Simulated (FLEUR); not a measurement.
# NbRh (P4/mmm) in FLEUR: notebook

Runs on NbRh. Level: r2SCAN. Tasks: band structure, equation of state.

Everything below comes from runs of FLEUR MaX-R8.1 (later development tree). Logs are shortened: lines on timing, memory, paths and dates and some standing lists are left out, and cuts for length are marked.

### 1 Starting point

The structure is tetragonal, space group P4/mmm (No. 123). The conventional cell has a = 2.842 Å, b = 2.842 Å, c = 3.809 Å, α = 90.00°, β = 90.00°, γ = 90.00°. Rh (site symmetry 4/mmm) is surrounded by 8 Nb at 2.77 Å and 4 Rh at 2.84 Å. Nb (site symmetry 4/mmm) has 8 Rh at 2.77 Å and 4 Nb at 2.84 Å as nearest neighbours.

### 2 Band structure, r2SCAN

inp.xml

```xml
<?xml version="1.0" encoding="UTF-8" standalone="no"?>
<fleurInput fleurInputVersion="0.39">
   <comment>
      NbRh                                                                                                
   </comment>
   <calculationSetup>
      <cutoffs Kmax="4.1" Gmax="12.7" GmaxXC="12.7" numbands="0"/>
      <scfLoop itmax="80" minDistance="0.0001" maxIterBroyd="30" imix="Anderson" alpha="0.05" precondParam="0.0" spinf="2.0" sdNocoIR="T"/>
      <coreElectrons ctail="F" frcor="F" kcrel="0" coretail_lmax="0"/>
      <xcFunctional name="LibXC" relativisticCorrections="F">
         <LibXCName exchange="mgga_x_r2scan" correlation="mgga_c_r2scan"/>
         <AuxGGA exchange="117" correlation="130"/>
      </xcFunctional>
      <magnetism jspins="1"/>
      <soc l_soc="F" theta="0.0" phi="0.0" spav="F"/>
      <expertModes spex="0" secvar="F"/>
      <geometryOptimization l_f="F" forcealpha="1.0" forcemix="BFGS" epsdisp="0.00001" epsforce="0.00001"/>
      <ldaU l_linMix="F" mixParam="0.05" spinf="1.0"/>
   </calculationSetup>
   <cell>
      <bzIntegration valenceElectrons="30.0" mode="hist" fermiSmearingEnergy="0.00183747">
         <kPointListSelection listName="default-1"/>
         <!-- k-points included here -->
         <xi:include xmlns:xi="http://www.w3.org/2001/XInclude" href="kpts.xml"> </xi:include>
      </bzIntegration>
      <!-- symmetry operations included here -->
[... 36 lines left out ...]
         </electronConfig>
         <energyParameters s="5" p="5" d="4" f="4"/>
         <lo type="SCLO" l="0" n="4" eDeriv="0"/>
         <lo type="SCLO" l="1" n="4" eDeriv="0"/>
         <lo type="SCLO" l="1" n="4" eDeriv="1"/>
         <lo type="SCLO" l="2" n="4" eDeriv="2"/>
         <lo type="SCLO" l="3" n="4" eDeriv="2"/>
      </species>
   </atomSpecies>
   <atomGroups>
      <atomGroup species="Rhodium (Rh)">
         <relPos label="                   1">1.000/2.000 1.000/2.000 1.000/2.000</relPos>
         <force calculate="T" relaxXYZ="TTT"/>
      </atomGroup>
      <atomGroup species="Niobium (Nb)">
         <relPos label="                   2">.0000000000 .0000000000 .0000000000</relPos>
         <force calculate="T" relaxXYZ="TTT"/>
      </atomGroup>
   </atomGroups>
   <output dos="F" band="F" slice="F">
      <checks vchk="F" cdinf="F"/>
      <bandDOS minEnergy="-.5*Htr" maxEnergy="0.5*Htr" sigma="0.015" storeEVData="T"/>
      <vacuumDOS vacdos="F" integ="F" star="F" nstars="0" locx1="0.0" locy1="0.0" locx2="0.0" locy2="0.0" nstm="0" tworkf="0.0"/>
      <unfoldingBand unfoldBand="F" supercellX="1" supercellY="1" supercellZ="1"/>
      <plotting iplot="0" polar="F">
         <plot TwoD="T" vec1="  1.0  0.0  0.0" vec2="  0.0  1.0  0.0" vec3="  0.0  0.0  1.0" zero="  0.0  0.0  0.0" file="plot"/>
      </plotting>
      <chargeDensitySlicing numkpt="0" minEigenval="0.0" maxEigenval="0.0" nnne="0" pallst="F"/>
      <specialOutput eonly="F"/>
      <moessbauerParams electricFieldGradient="T" isomerShift="T" coreHyperfine="T" valenceHyperfine="T"/>
      <magneticCircularDichroism mcd="F" energyLo="-10.0" energyUp="0.0"/>
   </output>
  <!-- We include the file relax.xml here to enable relaxations (see documentation) -->
  <xi:include xmlns:xi="http://www.w3.org/2001/XInclude" href="relax.xml"> <xi:fallback/> </xi:include>
</fleurInput>
```

crystal.txt

```
NbRh
&input cartesian=F /
2.8420000000  0.0000000000  0.0000000000
0.0000000000  2.8420000000  0.0000000000
0.0000000000  0.0000000000  3.8090000000
1.8897261246
1.0 1.0 1.0

2
45 0.5000000000  0.5000000000  0.5000000000
41 0.0000000000  0.0000000000  0.0000000000

&kpt div1=9 div2=9 div3=7 gamma=T /
```

inp.xml (bands)

```
<?xml version="1.0" encoding="UTF-8" standalone="no"?>
<fleurInput fleurInputVersion="0.39">
   <comment>
      NbRh                                                                                                
   </comment>
   <calculationSetup>
      <cutoffs Kmax="4.1" Gmax="12.7" GmaxXC="12.7" numbands="0"/>
      <scfLoop itmax="80" minDistance="0.0001" maxIterBroyd="30" imix="Anderson" alpha="0.05" precondParam="0.0" spinf="2.0" sdNocoIR="T"/>
      <coreElectrons ctail="F" frcor="F" kcrel="0" coretail_lmax="0"/>
      <xcFunctional name="LibXC" relativisticCorrections="F">
         <LibXCName exchange="mgga_x_r2scan" correlation="mgga_c_r2scan"/>
         <AuxGGA exchange="117" correlation="130"/>
      </xcFunctional>
      <magnetism jspins="1"/>
      <soc l_soc="F" theta="0.0" phi="0.0" spav="F"/>
      <expertModes spex="0" secvar="F"/>
      <geometryOptimization l_f="F" forcealpha="1.0" forcemix="BFGS" epsdisp="0.00001" epsforce="0.00001"/>
      <ldaU l_linMix="F" mixParam="0.05" spinf="1.0"/>
   </calculationSetup>
   <cell>
      <bzIntegration valenceElectrons="30.0" mode="hist" fermiSmearingEnergy="0.00183747">
         <kPointListSelection listName="path-1"/>
         <!-- k-points included here -->
         <xi:include xmlns:xi="http://www.w3.org/2001/XInclude" href="kpts.xml"> </xi:include>
      </bzIntegration>
      <!-- symmetry operations included here -->
[... 37 lines left out ...]
         <energyParameters s="5" p="5" d="4" f="4"/>
         <lo type="SCLO" l="0" n="4" eDeriv="0"/>
         <lo type="SCLO" l="1" n="4" eDeriv="0"/>
         <lo type="SCLO" l="1" n="4" eDeriv="1"/>
         <lo type="SCLO" l="2" n="4" eDeriv="2"/>
         <lo type="SCLO" l="3" n="4" eDeriv="2"/>
      </species>
   </atomSpecies>
   <atomGroups>
      <atomGroup species="Rhodium (Rh)">
         <relPos label="                   1">1.000/2.000 1.000/2.000 1.000/2.000</relPos>
         <force calculate="T" relaxXYZ="TTT"/>
      </atomGroup>
      <atomGroup species="Niobium (Nb)">
         <relPos label="                   2">.0000000000 .0000000000 .0000000000</relPos>
         <force calculate="T" relaxXYZ="TTT"/>
      </atomGroup>
   </atomGroups>
   <output dos="F" band="T" slice="F">
      <checks vchk="F" cdinf="F"/>
      <bandDOS minEnergy="-.5*Htr" maxEnergy="0.5*Htr" sigma="0.015" storeEVData="T"/>
      <vacuumDOS vacdos="F" integ="F" star="F" nstars="0" locx1="0.0" locy1="0.0" locx2="0.0" locy2="0.0" nstm="0" tworkf="0.0"/>
      <unfoldingBand unfoldBand="F" supercellX="1" supercellY="1" supercellZ="1"/>
      <plotting iplot="0" polar="F">
         <plot TwoD="T" vec1="  1.0  0.0  0.0" vec2="  0.0  1.0  0.0" vec3="  0.0  0.0  1.0" zero="  0.0  0.0  0.0" file="plot"/>
      </plotting>
      <chargeDensitySlicing numkpt="0" minEigenval="0.0" maxEigenval="0.0" nnne="0" pallst="F"/>
      <specialOutput eonly="F"/>
      <moessbauerParams electricFieldGradient="T" isomerShift="T" coreHyperfine="T" valenceHyperfine="T"/>
      <magneticCircularDichroism mcd="F" energyLo="-10.0" energyUp="0.0"/>
   </output>
  <!-- We include the file relax.xml here to enable relaxations (see documentation) -->
  <xi:include xmlns:xi="http://www.w3.org/2001/XInclude" href="relax.xml"> <xi:fallback/> </xi:include>
</fleurInput>
```

Potentials or basis: all-electron, FLAPW.

On the command line:

```bash
$ inpgen -f crystal.txt -profile fastHighL
$ # inp.xml edited to the form shown
$ fleur_MPI
$ fleur_MPI   # second run, on inp.xml (bands)
```

The program printed:

```text
Welcome to FLEUR        (www.flapw.de)
      MaX-Release 8.1          (www.max-centre.eu)
 func_ids         498         497         498         497
 MetaGGA potential functional detected - V_tau will be computed
 Auxiliary Potential for radial basis: exchange=         117  correlation=         130
The functional 'Re-regularized SCAN exchange by Furness et al' is an exchange functional, it belongs to the 'MGGA' family and is defined in the reference(s):
[1] J. W. Furness, A. D. Kaplan, J. Ning, J. P. Perdew, and J. Sun.,  J. Phys. Chem. Lett. 11, 8208-8215 (2020)
[2] J. W. Furness, A. D. Kaplan, J. Ning, J. P. Perdew, and J. Sun.,  J. Phys. Chem. Lett. 11, 9248-9248 (2020)
The functional 'Re-regularized SCAN correlation by Furness et al' is a correlation functional, it belongs to the 'MGGA' family and is defined in the reference(s):
[1] J. W. Furness, A. D. Kaplan, J. Ning, J. P. Perdew, and J. Sun.,  J. Phys. Chem. Lett. 11, 8208-8215 (2020)
[2] J. W. Furness, A. D. Kaplan, J. Ning, J. P. Perdew, and J. Sun.,  J. Phys. Chem. Lett. 11, 9248-9248 (2020)
 Using same functional for VXC and EXC

 ========== k-point set info ==========
 Selected k-point list: default-1
 k-point list type: mesh
 9 x 9 x 7
 Number of k points: 60

 ------------Calculation Setup---------------------------
 Number of MPI-tasks      :            1
 Number of PE/node        :            1
 Number of OMP-threads    :            1
 Most efficient MPI parallelization for:
           1           2           3           4           5           6          10          12          15          20          30          60
 Additional eigenvalue parallelization possible
 Number of basis functions:          319
 Approximate size of matrices (H+S) per k-point:         0.002 GB
 --------------------------------------------------------
The functional 'Hammer, Hansen, and Norskov' is an exchange functional, it belongs to the 'GGA' family and is defined in the reference(s):
[... 6 lines left out ...]
 Reset of history
 Reset of history
 Iteration:     1   Distance:      33.49973982 me/bohr^3
The functional 'Hammer, Hansen, and Norskov' is an exchange functional, it belongs to the 'GGA' family and is defined in the reference(s):
[1] B. Hammer, L. B. Hansen, and J. K. Nørskov.,  Phys. Rev. B 59, 7413 (1999)
The functional 'Perdew, Burke & Ernzerhof' is a correlation functional, it belongs to the 'GGA' family and is defined in the reference(s):
[1] J. P. Perdew, K. Burke, and M. Ernzerhof.,  Phys. Rev. Lett. 77, 3865 (1996)
[2] J. P. Perdew, K. Burke, and M. Ernzerhof.,  Phys. Rev. Lett. 78, 1396 (1997)
 Using same functional for VXC and EXC
 Iteration:     2   Distance:      31.19755581 me/bohr^3
The functional 'Hammer, Hansen, and Norskov' is an exchange functional, it belongs to the 'GGA' family and is defined in the reference(s):
[1] B. Hammer, L. B. Hansen, and J. K. Nørskov.,  Phys. Rev. B 59, 7413 (1999)
The functional 'Perdew, Burke & Ernzerhof' is a correlation functional, it belongs to the 'GGA' family and is defined in the reference(s):
[1] J. P. Perdew, K. Burke, and M. Ernzerhof.,  Phys. Rev. Lett. 77, 3865 (1996)
[2] J. P. Perdew, K. Burke, and M. Ernzerhof.,  Phys. Rev. Lett. 78, 1396 (1997)
 Using same functional for VXC and EXC
 Iteration:     3   Distance:      29.55202512 me/bohr^3
The functional 'Hammer, Hansen, and Norskov' is an exchange functional, it belongs to the 'GGA' family and is defined in the reference(s):
[1] B. Hammer, L. B. Hansen, and J. K. Nørskov.,  Phys. Rev. B 59, 7413 (1999)
The functional 'Perdew, Burke & Ernzerhof' is a correlation functional, it belongs to the 'GGA' family and is defined in the reference(s):
[1] J. P. Perdew, K. Burke, and M. Ernzerhof.,  Phys. Rev. Lett. 77, 3865 (1996)
[2] J. P. Perdew, K. Burke, and M. Ernzerhof.,  Phys. Rev. Lett. 78, 1396 (1997)
 Using same functional for VXC and EXC
 Iteration:     4   Distance:      14.49992407 me/bohr^3
The functional 'Hammer, Hansen, and Norskov' is an exchange functional, it belongs to the 'GGA' family and is defined in the reference(s):
[1] B. Hammer, L. B. Hansen, and J. K. Nørskov.,  Phys. Rev. B 59, 7413 (1999)
The functional 'Perdew, Burke & Ernzerhof' is a correlation functional, it belongs to the 'GGA' family and is defined in the reference(s):
[1] J. P. Perdew, K. Burke, and M. Ernzerhof.,  Phys. Rev. Lett. 77, 3865 (1996)
[2] J. P. Perdew, K. Burke, and M. Ernzerhof.,  Phys. Rev. Lett. 78, 1396 (1997)
 Using same functional for VXC and EXC
 Iteration:     5   Distance:       7.57743628 me/bohr^3
The functional 'Hammer, Hansen, and Norskov' is an exchange functional, it belongs to the 'GGA' family and is defined in the reference(s):
[1] B. Hammer, L. B. Hansen, and J. K. Nørskov.,  Phys. Rev. B 59, 7413 (1999)
The functional 'Perdew, Burke & Ernzerhof' is a correlation functional, it belongs to the 'GGA' family and is defined in the reference(s):
[1] J. P. Perdew, K. Burke, and M. Ernzerhof.,  Phys. Rev. Lett. 77, 3865 (1996)
[2] J. P. Perdew, K. Burke, and M. Ernzerhof.,  Phys. Rev. Lett. 78, 1396 (1997)
 Using same functional for VXC and EXC
 Iteration:     6   Distance:       6.34593661 me/bohr^3
The functional 'Hammer, Hansen, and Norskov' is an exchange functional, it belongs to the 'GGA' family and is defined in the reference(s):
[1] B. Hammer, L. B. Hansen, and J. K. Nørskov.,  Phys. Rev. B 59, 7413 (1999)
The functional 'Perdew, Burke & Ernzerhof' is a correlation functional, it belongs to the 'GGA' family and is defined in the reference(s):
[1] J. P. Perdew, K. Burke, and M. Ernzerhof.,  Phys. Rev. Lett. 77, 3865 (1996)
[2] J. P. Perdew, K. Burke, and M. Ernzerhof.,  Phys. Rev. Lett. 78, 1396 (1997)
 Using same functional for VXC and EXC
[... 47 lines left out ...]
[2] J. P. Perdew, K. Burke, and M. Ernzerhof.,  Phys. Rev. Lett. 78, 1396 (1997)
 Using same functional for VXC and EXC
 Iteration:    14   Distance:       0.00730209 me/bohr^3
The functional 'Hammer, Hansen, and Norskov' is an exchange functional, it belongs to the 'GGA' family and is defined in the reference(s):
[1] B. Hammer, L. B. Hansen, and J. K. Nørskov.,  Phys. Rev. B 59, 7413 (1999)
The functional 'Perdew, Burke & Ernzerhof' is a correlation functional, it belongs to the 'GGA' family and is defined in the reference(s):
[1] J. P. Perdew, K. Burke, and M. Ernzerhof.,  Phys. Rev. Lett. 77, 3865 (1996)
[2] J. P. Perdew, K. Burke, and M. Ernzerhof.,  Phys. Rev. Lett. 78, 1396 (1997)
 Using same functional for VXC and EXC
 Iteration:    15   Distance:       0.00183025 me/bohr^3
The functional 'Hammer, Hansen, and Norskov' is an exchange functional, it belongs to the 'GGA' family and is defined in the reference(s):
[1] B. Hammer, L. B. Hansen, and J. K. Nørskov.,  Phys. Rev. B 59, 7413 (1999)
The functional 'Perdew, Burke & Ernzerhof' is a correlation functional, it belongs to the 'GGA' family and is defined in the reference(s):
[1] J. P. Perdew, K. Burke, and M. Ernzerhof.,  Phys. Rev. Lett. 77, 3865 (1996)
[2] J. P. Perdew, K. Burke, and M. Ernzerhof.,  Phys. Rev. Lett. 78, 1396 (1997)
 Using same functional for VXC and EXC
 Iteration:    16   Distance:       0.00028786 me/bohr^3
The functional 'Hammer, Hansen, and Norskov' is an exchange functional, it belongs to the 'GGA' family and is defined in the reference(s):
[1] B. Hammer, L. B. Hansen, and J. K. Nørskov.,  Phys. Rev. B 59, 7413 (1999)
The functional 'Perdew, Burke & Ernzerhof' is a correlation functional, it belongs to the 'GGA' family and is defined in the reference(s):
[1] J. P. Perdew, K. Burke, and M. Ernzerhof.,  Phys. Rev. Lett. 77, 3865 (1996)
[2] J. P. Perdew, K. Burke, and M. Ernzerhof.,  Phys. Rev. Lett. 78, 1396 (1997)
 Using same functional for VXC and EXC
 Iteration:    17   Distance:       0.00014424 me/bohr^3
The functional 'Hammer, Hansen, and Norskov' is an exchange functional, it belongs to the 'GGA' family and is defined in the reference(s):
[1] B. Hammer, L. B. Hansen, and J. K. Nørskov.,  Phys. Rev. B 59, 7413 (1999)
The functional 'Perdew, Burke & Ernzerhof' is a correlation functional, it belongs to the 'GGA' family and is defined in the reference(s):
[1] J. P. Perdew, K. Burke, and M. Ernzerhof.,  Phys. Rev. Lett. 77, 3865 (1996)
[2] J. P. Perdew, K. Burke, and M. Ernzerhof.,  Phys. Rev. Lett. 78, 1396 (1997)
 Using same functional for VXC and EXC
 Iteration:    18   Distance:       0.00002361 me/bohr^3

 ********************************************************************
 Run finished successfully
 Stop message:
   all done
 ********************************************************************
```

Wall time 2.4 min (1 thread of Intel Xeon at 2.50GHz (Skylake/Cascade Lake), shared host); peak memory 0.1 GiB.

What came out:

```yaml
Free_energy: -234183.9385 eV
Band_gap_along_the_path: none (metal or under the smearing width)
Valence_electrons_inside_the_program's_atomic_spheres: Rh 15.74; Nb 10.76 (radii Rh 2.42, Nb 2.42 bohr)
```

Levels at the corners of the path, in eV from the Fermi level:
| point | band 11 | band 12 | band 13 | band 14 | band 15 | band 16 | band 17 | band 18 | band 19 | band 20 |
| --- | --- | --- | --- | --- | --- | --- | --- | --- | --- | --- |
| Γ | -5.25 | -2.37 | -2.37 | -0.98 | -0.79 | 1.32 | 4.36 | 4.36 | 4.68 | 4.70 |
| X | -3.28 | -3.09 | -1.96 | -1.63 | -1.45 | -1.40 | 1.44 | 2.74 | 2.99 | 7.49 |
| M | -5.16 | -5.16 | 0.62 | 1.52 | 3.49 | 3.49 | 3.85 | 3.85 | 4.07 | 6.19 |
| Γ | -5.25 | -2.37 | -2.37 | -0.98 | -0.79 | 1.32 | 4.36 | 4.36 | 4.68 | 4.70 |
| Z | -4.25 | -2.62 | -1.64 | -1.64 | -1.56 | -0.62 | 1.54 | 2.08 | 2.08 | 4.33 |
| R | -2.68 | -2.49 | -2.49 | -0.39 | 1.08 | 1.12 | 1.61 | 3.42 | 4.33 | 4.50 |
| A | -3.38 | -3.38 | -2.00 | -2.00 | -1.35 | 0.63 | 3.02 | 6.21 | 9.18 | 10.84 |
| Z | -4.25 | -2.62 | -1.64 | -1.64 | -1.56 | -0.62 | 1.54 | 2.08 | 2.08 | 4.33 |
| X | -3.28 | -3.09 | -1.96 | -1.63 | -1.45 | -1.40 | 1.44 | 2.74 | 2.99 | 7.49 |
| R | -2.68 | -2.49 | -2.49 | -0.39 | 1.08 | 1.12 | 1.61 | 3.42 | 4.33 | 4.50 |
| M | -5.16 | -5.16 | 0.62 | 1.52 | 3.49 | 3.49 | 3.85 | 3.85 | 4.07 | 6.19 |
| A | -3.38 | -3.38 | -2.00 | -2.00 | -1.35 | 0.63 | 3.02 | 6.21 | 9.18 | 10.84 |

Core levels (eV from the Fermi level):
```tsv
atom	levels
1 Rh	1s1/2 -23024.0, 2s1/2 -3333.9, 2p1/2 -3086.0, 2p3/2 -2941.4, 3s1/2 -592.6, 3p1/2 -495.6, 3p3/2 -470.7, 3d3/2 -299.3, 3d5/2 -294.4
2 Nb	1s1/2 -18797.9, 2s1/2 -2626.2, 2p1/2 -2409.3, 2p3/2 -2313.6, 3s1/2 -435.6, 3p1/2 -354.0, 3p3/2 -338.4, 3d3/2 -194.6, 3d5/2 -191.7
```

Caveat: the meta-GGA is that of a development version, with a GGA for the radial functions and cores and without core tails.

(Continued in part 2 of 2.)
